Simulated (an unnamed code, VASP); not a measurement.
This is a calculation of Rh for the unnamed code.

input.yaml

```yaml
crystal:
  lattice:
    - [0.0, 1.9104189093, 1.9104189093]
    - [1.9104189093, 0.0, 1.9104189093]
    - [1.9104189093, 1.9104189093, 0.0]
  atoms:
    - { symbol: Rh, position: [0.0, 0.0, 0.0] }
hamiltonian:
  xc: r2scan
  pseudopotentials: { kind: paw }
kpoints:
  mp_grid: { grid: [12, 12, 12] }
scf:
  occupations: { method: fermi_dirac, width: 0.05 }
output:
  forces: true
  stress: true
  eigenvalues: true
```

Potentials or basis: unnamed-code PAW.

Command:

```console
$ dft run input.yaml --threads 2 --pin off --max-ram 5632MiB --backend cpu --events-out ev --progress --plain --runs-dir out
```

Task: Set up the same calculation for VASP 6.6.1. Potentials there: VASP PAW PBE potentials, release 64 (Rh_pv).

Result: As run (the cutoff follows the program's own potentials):

Contents of POSCAR:

```
Rh
1.0
    0.0000000000      1.9104189093      1.9104189093
    1.9104189093      0.0000000000      1.9104189093
    1.9104189093      1.9104189093      0.0000000000
Rh
1
Direct
    0.0000000000      0.0000000000      0.0000000000
```

Contents of INCAR.step1:

```
SYSTEM = Rh
PREC     = Accurate       ! precision mode
ENCUT    = 520            ! plane-wave cutoff, eV
ISMEAR   = -1             ! smearing method
SIGMA    = 0.05           ! smearing width, eV
LREAL    = .FALSE.        ! projectors in reciprocal space
LASPH    = .TRUE.         ! aspherical terms in the spheres
NELM     = 100            ! most SCF steps
NBANDS   = 14             ! bands
GGA      = PE             ! functional
ALGO     = Normal         ! electronic algorithm
EDIFF    = 1E-4           ! SCF threshold, eV
LWAVE    = .TRUE.         ! write WAVECAR
LCHARG   = .FALSE.        ! write CHGCAR
```

Contents of INCAR.step2:

```
SYSTEM = Rh
PREC     = Accurate       ! precision mode
ENCUT    = 520            ! plane-wave cutoff, eV
EDIFF    = 1E-6           ! SCF threshold, eV
ISMEAR   = -1             ! smearing method
SIGMA    = 0.05           ! smearing width, eV
LREAL    = .FALSE.        ! projectors in reciprocal space
LASPH    = .TRUE.         ! aspherical terms in the spheres
NELM     = 100            ! most SCF steps
ALGO     = Normal         ! electronic algorithm
ISIF     = 2              ! what is computed and relaxed
LWAVE    = .FALSE.        ! write WAVECAR
LCHARG   = .TRUE.         ! write CHGCAR
METAGGA  = R2SCAN         ! meta-GGA
LMIXTAU  = .TRUE.       
LELF     = .TRUE.         ! ELF
LVHAR    = .TRUE.       
NBANDS   = 14             ! bands
ISTART   = 1
```

The input KPOINTS:

```
Automatic mesh
0
G
  12 12 12
  0 0 0
```

Potentials or basis: VASP PAW PBE potentials, release 64 (Rh_pv).

Run with:

```bash
$ cat potpaw_PBE.64/Rh_pv/POTCAR > POTCAR
$ cp INCAR.step1 INCAR
$ mpirun -np 1 vasp_std > vasp.out
$ cp INCAR.step2 INCAR
$ mpirun -np 1 vasp_std > vasp.out
```

Both were run:

|  | VASP | unnamed code | unnamed code less VASP |
| --- | --- | --- | --- |
| gap on the k mesh at the Fermi level (eV) | none | none | - |
| pressure (GPa) | -3.5 | -4.6 | -1.10 |

A gap of «none» marks a metal or a gap that the smearing closes. The two sets of potentials don't hold the same shells in valence.

Caveats: the PAW data sets were made with another functional, which shifts forces and pressure a little (VASP); the PAW data sets come from PBE, with cores solved anew for the run's functional, which leaves a small shift of forces and pressure (unnamed code).

How long it took:

- unnamed code: 1.4 s of wall time on 2 threads of an AMD EPYC 7R43 (Zen 3), started by `dft run input.yaml --threads 2 --pin off --max-ram 5632MiB --backend cpu --events-out ev --progress --plain --runs-dir out`.

Each time is that of a single run on a shared host, so it is rough. A time includes anything else that the run computed. The unnamed code was a development build. These times show the scale of the cost.
